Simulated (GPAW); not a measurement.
# WO3 (Pm-3m) in GPAW: convergence with smearing function

Aim: find how far smearing function must go before the results for WO3 settle, at PBE. This setting moves, with any that are tied to it; all else stays.

All numbers are computed with GPAW 26.7.0; they aren't measurements. Logs are shortened: lines on timing, memory, paths and dates and some standing lists are left out, and cuts for length are marked. The log counts tension as positive stress, the text compression.

**1. The crystal as given**

Symmetry: Pm-3m, No. 221, cubic system. The conventional cell has a = 3.806 Å, b = 3.806 Å, c = 3.806 Å, α = 90.00°, β = 90.00°, γ = 90.00°. W (site symmetry m-3m) has 6 O at 1.90 Å as nearest neighbours. O (site symmetry 4/mmm) is surrounded by 2 W at 1.90 Å.

The cell comes from a database or a generator and needn't be the stable form of this composition.

**2. With smearing function fermi-dirac**

Input file run.py:

```python
from ase.dft.bandgap import bandgap
from ase.io import read, write
from ase.units import GPa
from gpaw import GPAW, PW

atoms = read('POSCAR')

calc = GPAW(mode=PW(800),
            xc='PBE',
            kpts={'size': (5, 5, 5), 'gamma': True},
            occupations={'name': 'fermi-dirac', 'width': 0.1},
            nbands=30,
            convergence={'density': 1e-05, 'energy': 1e-05},
            maxiter=100,
            txt='gpaw.txt')
atoms.calc = calc
energy = atoms.get_potential_energy()
forces = atoms.get_forces()
stress = atoms.get_stress()
calc.write('gs.gpw')
write('result.traj', atoms)
print(f'Energy: {energy:.6f} eV')
print('Forces (eV/A):')
print(forces.round(4))
print('Stress (GPa):', (stress / GPa).round(3))
print('Fermi level:', round(calc.get_fermi_level(), 4), 'eV')
print(f'Gap: {bandgap(calc)[0]:.4f} eV, direct: {bandgap(calc, direct=True)[0]:.4f} eV')
```

Input file POSCAR:

```
WO3
1.0
    3.8062047500      0.0000000000      0.0000000000
    0.0000000000      3.8062047500      0.0000000000
    0.0000000000      0.0000000000      3.8062047500
W O
1 3
Direct
    0.0000000000      0.0000000000      0.0000000000
    0.5000000000      0.0000000000      0.0000000000
    0.0000000000      0.5000000000      0.0000000000
    0.0000000000      0.0000000000      0.5000000000
```

Potentials or basis: GPAW PAW data sets (gpaw-data 1.2.1), pw.

Started as:

```bash
$ OMP_NUM_THREADS=1 python run.py
```

Run time: 16 s. Hardware: 1 thread of Arm Neoverse V1, shared host; peak memory 0.17 GiB.

Results (log left out):

```
Free energy            : -35.7210 eV
Pressure               : 4.0 GPa
Band gap on the k mesh : 0.73 eV, indirect (least direct gap 1.64 eV)
```

**3. With smearing function gaussian**

run.py: that of step 2 with these lines changed.

```diff
@@ -10,3 +10,3 @@
             kpts={'size': (5, 5, 5), 'gamma': True},
-            occupations={'name': 'fermi-dirac', 'width': 0.1},
+            occupations={'name': 'methfessel-paxton', 'order': 0, 'width': 0.1},
             nbands=30,
```

POSCAR is that of step 2.

Potentials or basis: GPAW PAW data sets (gpaw-data 1.2.1), pw.

Started as:

```bash
$ OMP_NUM_THREADS=1 python run.py
```

Wall time 16 s (1 thread of Arm Neoverse V1, shared host); peak memory 0.17 GiB.

The run converged. Its results:

| Item | Value |
| --- | --- |
| Free energy | -35.7191 eV |
| Pressure | 4.0 GPa |
| Band gap on the k mesh | 0.72 eV, indirect (least direct gap 1.63 eV) |

**4. With smearing function marzari-vanderbilt**

run.py: that of step 3 with these lines changed.

```diff
@@ -10,3 +10,3 @@
             kpts={'size': (5, 5, 5), 'gamma': True},
-            occupations={'name': 'methfessel-paxton', 'order': 0, 'width': 0.1},
+            occupations={'name': 'marzari-vanderbilt', 'width': 0.1},
             nbands=30,
```

POSCAR is that of step 3.

Started as:

```bash
$ OMP_NUM_THREADS=1 python run.py
```

It took 16 s on 1 thread of Arm Neoverse V1, shared host; peak memory 0.17 GiB.

Results (log left out):

- Free energy: -35.7122 eV
- Pressure: 4.0 GPa
- Band gap on the k mesh: 0.72 eV, indirect (least direct gap 1.63 eV)

**5. With smearing function methfessel-paxton**

run.py: that of step 4 with these lines changed.

```diff
@@ -10,3 +10,3 @@
             kpts={'size': (5, 5, 5), 'gamma': True},
-            occupations={'name': 'marzari-vanderbilt', 'width': 0.1},
+            occupations={'name': 'methfessel-paxton', 'width': 0.1, 'order': 1},
             nbands=30,
```

POSCAR is that of step 4.

Started as:

```bash
$ OMP_NUM_THREADS=1 python run.py
```

Run time: 16 s. Hardware: 1 thread of Arm Neoverse V1, shared host; peak memory 0.17 GiB.

The run converged. Its results:

| Property | Result |
| --- | --- |
| Free energy | -35.7169 eV |
| Pressure | 4.0 GPa |
| Band gap on the k mesh | 0.72 eV, indirect (least direct gap 1.63 eV) |

**6. With smearing function tetrahedron-method**

run.py: that of step 5 with these lines changed.

```diff
@@ -10,3 +10,3 @@
             kpts={'size': (5, 5, 5), 'gamma': True},
-            occupations={'name': 'methfessel-paxton', 'width': 0.1, 'order': 1},
+            occupations={'name': 'tetrahedron-method'},
             nbands=30,
```

POSCAR is that of step 5.

Potentials or basis: GPAW PAW data sets (gpaw-data 1.2.1), pw.

Started as:

```bash
$ OMP_NUM_THREADS=1 python run.py
```

Wall time 15 s (1 thread of Arm Neoverse V1, shared host); peak memory 0.17 GiB.

It converged, with:

| Item | Value |
| --- | --- |
| Free energy | -35.7191 eV |
| Pressure | 4.0 GPa |
| Band gap on the k mesh | 0.72 eV, indirect (least direct gap 1.63 eV) |

**7. With smearing function improved-tetrahedron-method**

run.py: that of step 6 with these lines changed.

```diff
@@ -10,3 +10,3 @@
             kpts={'size': (5, 5, 5), 'gamma': True},
-            occupations={'name': 'tetrahedron-method'},
+            occupations={'name': 'improved-tetrahedron-method'},
             nbands=30,
```

POSCAR is that of step 6.

Started as:

```bash
$ OMP_NUM_THREADS=1 python run.py
```

Wall time 15 s (1 thread of Arm Neoverse V1, shared host); peak memory 0.17 GiB.

Results (log left out):

| Item | Value |
| --- | --- |
| Free energy | -35.7191 eV |
| Pressure | 4.0 GPa |
| Band gap on the k mesh | 0.72 eV, indirect (least direct gap 1.63 eV) |

**8. With smearing function fixed**

run.py: that of step 7 with these lines changed.

```diff
@@ -10,3 +10,3 @@
             kpts={'size': (5, 5, 5), 'gamma': True},
-            occupations={'name': 'improved-tetrahedron-method'},
+            occupations={'width': 0.0},
             nbands=30,
```

POSCAR is that of step 7.

Potentials or basis: GPAW PAW data sets (gpaw-data 1.2.1), pw.

Started as:

```bash
$ OMP_NUM_THREADS=1 python run.py
```

gpaw.txt:

```text
__  _  _
 | _ |_)|_||  |
 |__||  | ||/\| - 26.7.0

Input parameters:
  mode=PW(ecut=800.0),
  convergence={'density': 1e-05, 'energy': 1e-05},
  kpts=MonkhorstPack(size=(5, 5, 5), gamma=True),
  maxiter=100,
  nbands=30,
  occupations=Occupations(width=0.0),
  xc=XC(name='PBE')

Diagonalizing LCAO Hamiltonian
Converting LCAO to pw mode
   .--------.
  /|        |
 * |        |
 | |        |
 | |        |
 O .--------.
 |O        /
 W---O----*

Atoms  # Å, Bohr magnetons
|   | symbol |        x |        y |        z |    initial magnetic moments |
|---|--------|----------|----------|----------|-----------------------------|
| 0 |      W | 0.000000 | 0.000000 | 0.000000 | ( 0.0000,  0.0000,  0.0000) |
| 1 |      O | 1.903102 | 0.000000 | 0.000000 | ( 0.0000,  0.0000,  0.0000) |
| 2 |      O | 0.000000 | 1.903102 | 0.000000 | ( 0.0000,  0.0000,  0.0000) |
| 3 |      O | 0.000000 | 0.000000 | 1.903102 | ( 0.0000,  0.0000,  0.0000) |

Unit cell  # Å
| periodic |        x |        y |        z |  lengths |    angles |
|----------|----------|----------|----------|----------|-----------|
|      yes | 3.806205 | 0.000000 | 0.000000 | 3.806205 | 90.000000 |
|      yes | 0.000000 | 3.806205 | 0.000000 | 3.806205 | 90.000000 |
|      yes | 0.000000 | 0.000000 | 3.806205 | 3.806205 | 90.000000 |

Number of symmetries: 48
Symmetry operations  # r_c * U_cc + t_c -> r_c
|    | kind |            matrix            |
|----|------|------------------------------|
|  0 |  E   |  1, 0, 0,  0, 1, 0,  0, 0, 1 |
|  1 |  σ   |  1, 0, 0,  0, 1, 0,  0, 0,-1 |
|  2 |  σ   |  1, 0, 0,  0, 0, 1,  0, 1, 0 |
|  3 |  C4  |  1, 0, 0,  0, 0, 1,  0,-1, 0 |
|  4 |  C4  |  1, 0, 0,  0, 0,-1,  0, 1, 0 |
|  5 |  σ   |  1, 0, 0,  0, 0,-1,  0,-1, 0 |
|  6 |  σ   |  1, 0, 0,  0,-1, 0,  0, 0, 1 |
|  7 |  C2  |  1, 0, 0,  0,-1, 0,  0, 0,-1 |
|  8 |  σ   |  0, 1, 0,  1, 0, 0,  0, 0, 1 |
|  9 |  C2  |  0, 1, 0,  1, 0, 0,  0, 0,-1 |
| 10 |  C3  |  0, 1, 0,  0, 0, 1,  1, 0, 0 |
| 11 |  S6  |  0, 1, 0,  0, 0, 1, -1, 0, 0 |
| 12 |  S6  |  0, 1, 0,  0, 0,-1,  1, 0, 0 |
| 13 |  C3  |  0, 1, 0,  0, 0,-1, -1, 0, 0 |
| 14 |  C4  |  0, 1, 0, -1, 0, 0,  0, 0, 1 |
| 15 |  S4  |  0, 1, 0, -1, 0, 0,  0, 0,-1 |
| 16 |  C3  |  0, 0, 1,  1, 0, 0,  0, 1, 0 |
| 17 |  S6  |  0, 0, 1,  1, 0, 0,  0,-1, 0 |
| 18 |  σ   |  0, 0, 1,  0, 1, 0,  1, 0, 0 |
| 19 |  C4  |  0, 0, 1,  0, 1, 0, -1, 0, 0 |
| 20 |  C2  |  0, 0, 1,  0,-1, 0,  1, 0, 0 |
| 21 |  S4  |  0, 0, 1,  0,-1, 0, -1, 0, 0 |
| 22 |  S6  |  0, 0, 1, -1, 0, 0,  0, 1, 0 |
| 23 |  C3  |  0, 0, 1, -1, 0, 0,  0,-1, 0 |
| 24 |  S6  |  0, 0,-1,  1, 0, 0,  0, 1, 0 |
| 25 |  C3  |  0, 0,-1,  1, 0, 0,  0,-1, 0 |
| 26 |  C4  |  0, 0,-1,  0, 1, 0,  1, 0, 0 |
| 27 |  σ   |  0, 0,-1,  0, 1, 0, -1, 0, 0 |
| 28 |  S4  |  0, 0,-1,  0,-1, 0,  1, 0, 0 |
| 29 |  C2  |  0, 0,-1,  0,-1, 0, -1, 0, 0 |
| 30 |  C3  |  0, 0,-1, -1, 0, 0,  0, 1, 0 |
| 31 |  S6  |  0, 0,-1, -1, 0, 0,  0,-1, 0 |
| 32 |  C4  |  0,-1, 0,  1, 0, 0,  0, 0, 1 |
| 33 |  S4  |  0,-1, 0,  1, 0, 0,  0, 0,-1 |
| 34 |  S6  |  0,-1, 0,  0, 0, 1,  1, 0, 0 |
| 35 |  C3  |  0,-1, 0,  0, 0, 1, -1, 0, 0 |
| 36 |  C3  |  0,-1, 0,  0, 0,-1,  1, 0, 0 |
| 37 |  S6  |  0,-1, 0,  0, 0,-1, -1, 0, 0 |
| 38 |  σ   |  0,-1, 0, -1, 0, 0,  0, 0, 1 |
| 39 |  C2  |  0,-1, 0, -1, 0, 0,  0, 0,-1 |
| 40 |  σ   | -1, 0, 0,  0, 1, 0,  0, 0, 1 |
| 41 |  C2  | -1, 0, 0,  0, 1, 0,  0, 0,-1 |
| 42 |  C2  | -1, 0, 0,  0, 0, 1,  0, 1, 0 |
| 43 |  S4  | -1, 0, 0,  0, 0, 1,  0,-1, 0 |
| 44 |  S4  | -1, 0, 0,  0, 0,-1,  0, 1, 0 |
| 45 |  C2  | -1, 0, 0,  0, 0,-1,  0,-1, 0 |
| 46 |  C2  | -1, 0, 0,  0,-1, 0,  0, 0, 1 |
| 47 |  i   | -1, 0, 0,  0,-1, 0,  0, 0,-1 |

BZ-sampling:
  Number of BZ points: 125
  Number of IBZ points: 10

  Monkhorst-Pack size: [5, 5, 5]
  Monkhorst-Pack shift: [0, 0, 0]

K-points  # in reciprocal-cell coordinates
|   |                                coordinates |     weight |
|---|--------------------------------------------|------------|
| 0 | (  0.00000000,   0.00000000,   0.00000000) | 0.00800000 |
| 1 | (  0.20000000,   0.00000000,   0.00000000) | 0.04800000 |
| 2 | (  0.20000000,   0.20000000,   0.00000000) | 0.09600000 |
| 3 | (  0.20000000,   0.20000000,   0.20000000) | 0.06400000 |
| 4 | (  0.40000000,   0.00000000,   0.00000000) | 0.04800000 |
| 5 | (  0.40000000,   0.20000000,   0.00000000) | 0.19200000 |
| 6 | (  0.40000000,   0.20000000,   0.20000000) | 0.19200000 |
| 7 | (  0.40000000,   0.40000000,   0.00000000) | 0.09600000 |
| 8 | (  0.40000000,   0.40000000,   0.20000000) | 0.19200000 |
| 9 | (  0.40000000,   0.40000000,   0.40000000) | 0.06400000 |

Plane wave coefficients: 2897
Cutoff: 800.0 eV

Spin-components: 1 (collinear spins)
Bands:           30
Projectors:      21
Spin-degeneracy: 2
Datatype:        complex128

Parallelization:
  kpt:    1
  domain: 1
  band:   1

Density:
  Valence electrons: 32.0
  Components: 1
  Grid points: [25 25 25]
  Charge: 0.0  # |e|

Potential:
  Grid points: [25 25 25]

species:
  W:
    name:    Tungsten
    Z:       74.0
    valence: 14
    core:    60
    charge:  0.0  # [|e|]
    compensation charges:
      type: gauss
      rc: 0.40  # [Å]
      lmax: 2
    cutoffs:
      filter: 2.36  # [Å]
      core: 3.02  # [Å]
    projectors
    | kind |    occ | energy [eV] | rcut [Å] |
    |------|--------|-------------|----------|
    |   5s |  2.000 |     -78.830 |    1.344 |
    |   6s |  2.000 |      -5.697 |    1.344 |
    |   5p |  6.000 |     -43.233 |    1.355 |
    |   6p |  0.000 |      -1.367 |    1.355 |
    |   5d |  4.000 |      -4.494 |    1.228 |
    |    d |        |      22.717 |    1.228 |

    Using partial waves for W as LCAO basis

  O:
    name:    Oxygen
    Z:       8.0
    valence: 6
    core:    2
    charge:  0.0  # [|e|]
    compensation charges:
      type: gauss
      rc: 0.21  # [Å]
      lmax: 2
    cutoffs:
      filter: 1.17  # [Å]
      core: 0.83  # [Å]
    projectors
    | kind |    occ | energy [eV] | rcut [Å] |
    |------|--------|-------------|----------|
    |   2s |  2.000 |     -23.961 |    0.688 |
    |   2p |  4.000 |      -9.029 |    0.598 |
    |    s |        |       3.251 |    0.688 |
    |    p |        |      18.182 |    0.598 |
    |    d |        |       0.000 |    0.619 |

    Using partial waves for O as LCAO basis

Reference energy: -444894.228558  # eV

eigensolver:
  PPCG
  Converge bands: occupied
  niter=2

density mixing:
  MSR1-Mixer
  Pratt-step length: 0.05
  Maximum mixing coefficient: 0.75
  Old densities: 10
  SVD Regularization: 0.005
  Good broyden scale: 1.0
  Trust region scale: 1.0
  Backstep threshold: 4.0
  History deletion threshold: 6.0
  Fourier metric: weight=20.0, sigma=0.015

occupation numbers:
  # Zero width

poisson solver:
  ecut: 6400.0  # eV

xc functional:
  name: PBE with 2 nearest neighbor stencil

convergence criteria:
- Maximum integral of absolute [dens]ity change: 1e-05 electrons / valence electron
- Maximum [total energy] change in last 3 cyles: 1e-05 eV / valence electron
- Maximum integral of absolute [eigenst]ate change: 4e-08 eV^2 / valence electron
maximum number of iterations: 100

SCF iterations
|iter     | |      energy | eigst |  dens |
|---------|-|-------------|-------|-------|
|iter:   1| |  -42.392797 | +0.04 |       |
|iter:   2| |  -40.303661 | -1.87 | -0.75 |
|iter:   3| |  -35.884994 | -0.92 | -0.82 |
|iter:   4| |  -35.726273 | -2.36 | -1.45 |
|iter:   5| |  -35.723414 | -3.01 | -1.70 |
|iter:   6| |  -35.719116 | -3.98 | -2.25 |
|iter:   7| |  -35.719132 | -5.63 | -3.15 |
|iter:   8| |  -35.719139c| -6.62 | -3.56 |
|iter:   9| |  -35.719139c| -8.10c| -4.51 |
|iter:  10| |  -35.719139c| -7.92c| -5.10c|

Converged in 10 steps
Energy contributions relative to reference atoms: (reference = -444894.228558)

Energy contributions:
  Kinetic:          26.750885
  Coulomb:         -34.664688
  Zero:              0.918508
  External:          0.000000
  Xc:              -28.723843
  Entropy:           0.000000
  Spinorbit:         0.000000
  ----------------------------
  Free energy:     -35.719139
  Extrapolated:    -35.719139

dipole moment: (-35.701464, -35.701464, -35.701464)  # |e|*Ang

Fermi level: 3.366
Eigenvalues  # (at kpt = [0.000, 0.000, 0.000])
| band index |      eig [eV] | occ [0-2] |
|------------|---------------|-----------|
|          0 |       -71.589 |     2.000 |
|        ... |               |           |
|          8 |         0.033 |     2.000 |
|          9 |         0.033 |     2.000 |
|         10 |         1.954 |     2.000 |
|         11 |         1.954 |     2.000 |
|         12 |         1.954 |     2.000 |
|         13 |         2.090 |     2.000 |
[... 8 lines left out ...]
|         22 |        17.512 |     0.000 |
|         23 |        17.555 |     0.000 |
|        ... |               |           |
|         29 |        24.972 |     0.000 |

Gap: 0.716 eV
Transition (v -> c):
  (s=0, k=9, n=15, [0.40, 0.40, 0.40]) -> (s=0, k=0, n=16, [0.00, 0.00, 0.00])
Direct/indirect transitions are different
Direct gap: 1.634 eV
Transition at: (s=0, k=0, n=15, [0.00, 0.00, 0.00])

Forces  # eV/Ang
|       x |       y |       z |
|---------|---------|---------|
| 0.00000 | 0.00000 | 0.00000 |  # W    0
| 0.00000 | 0.00000 | 0.00000 |  # O    1
| 0.00000 | 0.00000 | 0.00000 |  # O    2
| 0.00000 | 0.00000 | 0.00000 |  # O    3

Stress tensor  # eV/Ang^3
|         x |         y |         z |
|-----------|-----------|-----------|
| -0.024997 | -0.000000 |  0.000000 |
| -0.000000 | -0.024997 |  0.000000 |
|  0.000000 |  0.000000 | -0.024997 |

# Writing to gs.gpw (mode='')
```

Run time: 15 s. Hardware: 1 thread of Arm Neoverse V1, shared host; peak memory 0.17 GiB.

What came out:

```yaml
Free_energy: -35.7191 eV
Pressure: 4.0 GPa
Band_gap_on_the_k_mesh: 0.72 eV, indirect (least direct gap 1.63 eV)
```

**9. Result**

```tsv
smearing function	energy less the tightest run, at zero smearing (meV/atom)	pressure (GPa)	gap on the mesh (eV)	SCF cycles	CPU time (s)	peak memory (GiB)
fermi-dirac	0.64	4.05	0.728	11	16	0.17
gaussian	0.00	4.01	0.716	11	16	0.17
marzari-vanderbilt	1.74	4.00	0.716	11	16	0.17
methfessel-paxton	0.30	4.00	0.716	11	16	0.17
tetrahedron-method	0.00	4.00	0.716	10	15	0.17
improved-tetrahedron-method	0.00	4.00	0.716	10	15	0.17
fixed	0.00	4.00	0.716	10	15	0.17
```

Against the tightest run, the energy stays within 1 meV/atom from methfessel-paxton on; the pressure stays within 0.1 GPa from fermi-dirac on; the gap on the mesh stays within 0.01 eV from gaussian on. The tightest run that finished is the yardstick and may itself not be fully converged.

Caveats: spin-orbit coupling is left out, which moves the levels of the heavy elements; an odd mesh through Γ misses points on the zone boundary, where band edges often lie.
